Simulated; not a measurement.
The system is Fe.

```
Fe
1.0
     2.43416    0.00000    0.00000
    -1.21708    2.10804    0.00000
     0.00000    0.00000    3.84193
Fe
2
Direct
  0.66667 0.33333 0.75000
  0.33333 0.66667 0.25000
```

This isn't the form of Fe at room conditions, which is bcc.

```yaml
Program: an electronic-structure code
Task: relaxation of cell and atoms
Functional: HSE03
Potentials_or_basis: built-in PAW
Cutoff: "420 eV (not typed: the program's choice for these potentials)"
k_mesh: 6 × 6 × 4
Occupations: fermi-dirac, width 0.05 eV
Spin: collinear spin, ferromagnetic start
Starting_moments: "[3.0, 3.0] μB"
```

At the start: volume 9.86 Å³/atom.

Task: Where does the relaxation end?

Result: It ends after 17 steps and the volume is 13.10 Å³/atom (+32.9 %); space group P6_3/mmc (No. 194, to 0.05 Å); moment 6.15 μB per cell.

Step by step:
```tsv
step	energy change (eV)	largest force (eV/Å)	volume (Å³)
1	0.0000	0.0000	19.71
2	-0.6260	0.0000	21.46
3	-0.9386	0.0000	23.03
4	-1.0378	0.0000	24.32
5	-1.0394	0.0000	24.54
6	-1.0400	0.0000	24.63
7	-1.0430	0.0000	24.84
8	-1.0748	0.0000	25.50
9	-1.0870	0.0000	25.68
10	-1.0871	0.0000	25.65
11	-1.1279	0.0000	25.65
12	-1.1341	0.0000	26.04
13	-1.1345	0.0000	26.20
14	-1.1345	0.0000	26.21
15	-1.1355	0.0000	26.21
16	-1.1355	0.0000	26.20
17	-1.1355	0.0000	26.20
```

Final structure:
```yaml
crystal:
  lattice:
    - [2.62130, 0.00000, 0.00000]
    - [-1.31065, 2.27011, 0.00000]
    - [0.00000, 0.00000, 4.40224]
  atoms:
    - { symbol: Fe, position: [0.66667, 0.33333, 0.75000] }
    - { symbol: Fe, position: [0.33333, 0.66667, 0.25000] }
```

Caveat: the k mesh is coarse (spacing up to 0.50 Å⁻¹), so the values aren't converged, least of all with exact exchange; the magnetic or orbital state may not be the lowest; the volume moved by over 15 %; the plane-wave basis is chosen anew once the cell has moved, so the energies of steps on either side of that aren't comparable; the PAW data sets come from PBE, with cores solved anew for the run's functional, which leaves a small shift of forces and pressure.

The HSE03 cell relaxation behind this (2 atoms in its input) took 20 min of wall time on 2 threads of Intel Xeon at 2.5 GHz (Skylake/Cascade Lake), with a peak memory of 0.79 GiB. The command was `dft run input.yaml --threads 2 --pin off --max-ram 5632MiB --backend cpu --events-out ev --progress --plain --runs-dir out`. The host was shared, so the time is rough. The program was a development build.
